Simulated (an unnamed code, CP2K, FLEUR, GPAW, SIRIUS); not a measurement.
Fitting the PBEsol energy curve of YN

```
Y N
1.0
     3.44856    0.00000    0.00000
     1.72428    2.98654    0.00000
     1.72428    0.99551    2.81574
Y N
1 1
Direct
  0.00000 0.00000 0.00000
  0.50000 0.50000 0.50000
```

The cell was scaled at fixed shape and fractions and run with CP2K, POTENTIAL_UZH Y GTH-PBE-q11, N GTH-PBE-q5; TZVP-MOLOPT-PBE-GTH basis; PBEsol, k mesh 9 × 9 × 9 on the cell of 2 atoms, fermi-dirac occupations of 0.05 eV, no spin polarisation, no spin-orbit coupling. The potentials were made for PBE. Energies are those that the program minimises, any entropy of the smearing included.

| V (Å³/atom) | energy over the lowest row (meV/atom) |
| --- | --- |
| 13.6300 | 27.06 |
| 13.9200 | 10.81 |
| 14.2100 | 2.04 |
| 14.5000 | 0.00 |
| 14.7900 | 4.03 |
| 15.0800 | ? |
| 15.3700 | 27.95 |

Q: Fit the third-order Birch-Murnaghan form, give V0, B0 and B′, and predict the energy left open.

A: With y = (V0/V)^(2/3), E = E0 + (9 V0 B0/16) [(y - 1)³ B′ + (y - 1)² (6 - 4y)]. Least squares through the rows shown give V0 = 14.4478 Å³/atom, E0 = -0.10 meV, B0 = 170.0 GPa (1 eV/Å³ = 160.218 GPa) and B′ = 4.19, with a largest miss of 0.01 meV. At V = 15.0800 the form with these constants gives 13.53 meV; the run gave 13.53 meV an atom. Other set-ups at this level, from all their volumes (Å³/atom, GPa): FLEUR, all-electron, FLAPW: V0 14.318, B0 171.2; GPAW, PAW data sets generated for this functional: V0 14.260, B0 171; the unnamed code, all-electron LAPW, scalar-relativistic: V0 14.320, B0 170.9; SIRIUS, PseudoDojo 0.4.1 PBEsol standard (scalar relativistic): V0 14.319, B0 171.

The small residuals and the recovered energy at 15.0800 Å³/atom show that the third-order form describes this curve well, though the omitted point lies inside the fitted range and so tests interpolation only. The stiffness fits a rocksalt nitride of trivalent yttrium: strong electrostatic attraction and Y 4d–N 2p covalency are balanced by closed-shell repulsion, which rises steeply on compression and makes the curve asymmetric.

The set-ups agree more closely on the bulk modulus than on the volume. The fitted V0 of 14.4478 Å³/atom lies above both all-electron values, while SIRIUS matches them, so pseudisation as such is not to blame; the particular potentials or the local basis probably are. Nor is the offset a simple displacement along a common equation of state, since with B′ = 4.19 such an expansion would soften the crystal by clearly more than the moduli differ. The close match in B0 therefore does not vouch for the equilibrium volume.

Wall-clock with 2 atoms in the input: PBEsol equation of state in the unnamed code, 49 s, on one thread. The unnamed code was a development build.
